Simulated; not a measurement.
**Two states of Sr$_{2}$CuO$_{3}$**

```xyz
12
Lattice="-6.3649 1.9600 1.7535 6.3649 -1.9600 1.7535 12.7299 3.9201 -3.5069" Properties=species:S:1:pos:R:3 pbc="T T T"
O     0.0000    0.0000    0.0000
O     6.3649    1.9600   -1.7535
Sr    4.4822    1.9600    0.0000
Sr   10.8471    3.9201   -1.7535
Sr    1.8827    0.0000    1.7535
Sr    8.2477    1.9600    0.0000
Cu    0.0000    1.9600    0.0000
Cu    6.3649    3.9201   -1.7535
O     1.9693    1.9600    0.0000
O     8.3343    3.9201   -1.7535
O     4.3956    0.0000    1.7535
O    10.7606    1.9600    0.0000
```

Single point with PBE, with U = 4.81 eV and J = 0.66 eV on Cu d (atomic projectors). Cutoff 420 eV, PAW datasets, 8×8×4 Γ-centred k mesh, fermi-dirac filling (width 0.1 eV).

State A: no moments (collinear spin). State B: Cu7 up, Cu8 down (collinear spin).

Question: Compare the two self-consistent states.

Answer: State B is lower by 7.0 meV an atom at zero smearing; in free energy at this smearing B lies -4.5 meV an atom from A. So small a gap isn't resolved on this mesh where a state is a metal.

```csv
state,free energy (meV/atom),largest moment in a small sphere (μB),net moment (μB/cell),gap on mesh (eV),pressure (GPa),largest force (eV/Å)
A,4.5,0.00,0.00,metal,2.2,0.21
B,0.0,0.32,0.00,0.67,2.2,0.22
```

Origin: a database entry at a rescaled volume. Caveats: the k mesh is coarse if the cell is a metal.

Timing: of two timed runs behind this (inputs of 12 atoms), the shorter took 6.1 min of wall time and the longer 7.3 min, on 2 threads (processor not recorded). Launch command: `dft run input.yaml --threads 2 --pin off --max-ram 5120MiB --backend cpu --events-out ev --progress --plain --runs-dir out`. The program was a development build.
